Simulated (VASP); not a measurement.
Runs of VASP 6.6.1 on W7S16 (a cell with a defect). The cell holds a defect, 23 atoms: a = 6.306 Å, b = 6.306 Å, c = 12.323 Å, α = 90.00°, β = 90.00°, γ = 120.00°. 

```csv
task,level,potentials or basis,fixed moment (μB),cell,k mesh,mesh quality,moment (μB),largest force (eV/Å)
single point,PBEsol,"VASP PAW PBE potentials, release 64 (W_sv, S)",1,as given,4 × 4 × 2,not flagged,1.00,0.12
single point,LDA,"VASP PAW LDA potentials, release 64 (W_sv, S)",1,as given,3 × 3 × 2,coarse,1.00,0.19
single point,PBEsol,"VASP PAW PBE potentials, release 64 (W_sv, S)",-,as given,3 × 3 × 2,coarse,(b),0.23
single point,PBEsol,"VASP PAW PBE potentials, release 64 (W_sv, S)",3,as given,3 × 3 × 2,coarse,3.00,(a)
relaxation of the atoms,PBEsol,"VASP PAW PBE potentials, release 64 (W_sv, S)",1,"atoms relaxed from: atoms moved at random, drawn with an rms of 0.05 Å",3 × 3 × 2,coarse,1.00,0.02
```

Alike in all rows: spin collinear, ferromagnetic start; cutoff (eV) 350; smearing gaussian 0.03 eV.

**Question.** Fill in the values left out.

**Answer.** (a) 0.37; (b) 0.14.

Caveats: some runs use coarse meshes; the PAW data sets were made with another functional, which shifts forces and pressure a little (some runs); the total moment is fixed, so each spin has its own Fermi level (some runs).

Wall times with 23 atoms in the input: LDA single point, 12 min; PBEsol single point (3 runs), 14 to 25 min each; PBEsol relaxation, 95 min. They ran on one MPI rank of Intel Xeon Platinum 8488C (Sapphire Rapids). Launch command: `mpirun -np 1 vasp_std > vasp.out`. Each time covers all that its run computed. The hosts were shared with other jobs, which can slow a run.
